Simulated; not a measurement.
A relaxation computed with an electronic-structure code, from input to last step.

```yaml
crystal:
  lattice:
    - [2.9432964862, 0.0, 0.0]
    - [-1.4716482431, 2.5489695279, 0.0]
    - [0.0, 0.0, 2.990376637]
  atoms:
    - { symbol: Mn, position: [0.0, 0.0, 0.0], spin: 3.14 }
    - { symbol: B, position: [0.3333333333, 0.6666666667, 0.5] }
    - { symbol: B, position: [0.6666666667, 0.3333333333, 0.5] }
basis:
  ecutwfc: 500
kpoints:
  mp_grid: { grid: [18, 18, 14] }
hamiltonian:
  xc: r2scan
scf:
  occupations: { method: gaussian, width: 0.1 }
output:
  forces: true
  stress: true
  eigenvalues: true
  populations: true
magnetization:
  spin_polarized: true
relax:
  adjacent_minimum: "off"
  f_tol: 0.01
  max_steps: 30
  cell: { stress_tol: 0.1, fix: [volume] }
```

```bash
dft run input.yaml --threads 1 --pin off --max-ram 2560MiB --backend cpu --events-out ev --progress --plain --runs-dir out
```

Computed with an electronic-structure code, DFT r2SCAN, scalar-relativistic, plane waves, PAW.

The volume is held at 0.94 times that of the relaxed cell.

Of 5 frames 4 are shown, positions in Å and forces in eV/Å; the SCF threshold varies from step to step. Steps run on the plane waves of an earlier cell, with a Pulay correction in the pressure. The basis is chosen afresh for the last frame, the zero of the energies, and at times for earlier ones too; energy and pressure step there, also at an unchanged geometry.

```xyz
3
Lattice="2.9433 0.0000 0.0000 -1.4716 2.5490 0.0000 0.0000 0.0000 2.9904" Properties=species:S:1:pos:R:3:forces:R:3 pbc="T T T" step=1 free_energy_over_end_meV_per_atom=2.48 pressure_GPa=6.77
Mn    0.0000    0.0000    0.0000    0.0000    0.0000    0.0000
B     0.0000    1.6993    1.4952    0.0000    0.0000    0.0000
B     1.4716    0.8497    1.4952    0.0000    0.0000    0.0000
3
Lattice="2.9568 0.0000 0.0000 -1.4784 2.5606 0.0000 0.0000 0.0000 2.9632" Properties=species:S:1:pos:R:3:forces:R:3 pbc="T T T" step=2 free_energy_over_end_meV_per_atom=0.30 pressure_GPa=4.78
Mn    0.0000    0.0000    0.0000    0.0000    0.0000    0.0000
B     0.0000    1.7071    1.4816    0.0000    0.0000    0.0000
B     1.4784    0.8535    1.4816    0.0000    0.0000    0.0000
3
Lattice="2.9643 0.0000 0.0000 -1.4822 2.5672 0.0000 0.0000 0.0000 2.9481" Properties=species:S:1:pos:R:3:forces:R:3 pbc="T T T" step=3 free_energy_over_end_meV_per_atom=0.00 pressure_GPa=3.91
Mn    0.0000    0.0000    0.0000    0.0000    0.0000    0.0000
B     0.0000    1.7114    1.4741    0.0000    0.0000    0.0000
B     1.4822    0.8557    1.4741    0.0000    0.0000    0.0000
3
Lattice="2.9639 0.0000 0.0000 -1.4819 2.5668 0.0000 0.0000 0.0000 2.9490" Properties=species:S:1:pos:R:3:forces:R:3 pbc="T T T" step=5 free_energy_over_end_meV_per_atom=0.00 pressure_GPa=3.95
Mn    0.0000    0.0000    0.0000    0.0000    0.0000    0.0000
B     0.0000    1.7112    1.4745    0.0000    0.0000    0.0000
B     1.4819    0.8556    1.4745    0.0000    0.0000    0.0000
```

The run took 3.3 min on 1 thread of Arm Neoverse V1 (shared host), peak memory 0.59 GiB.

The state reached may not be the lowest one. Only parallel moments were tried here.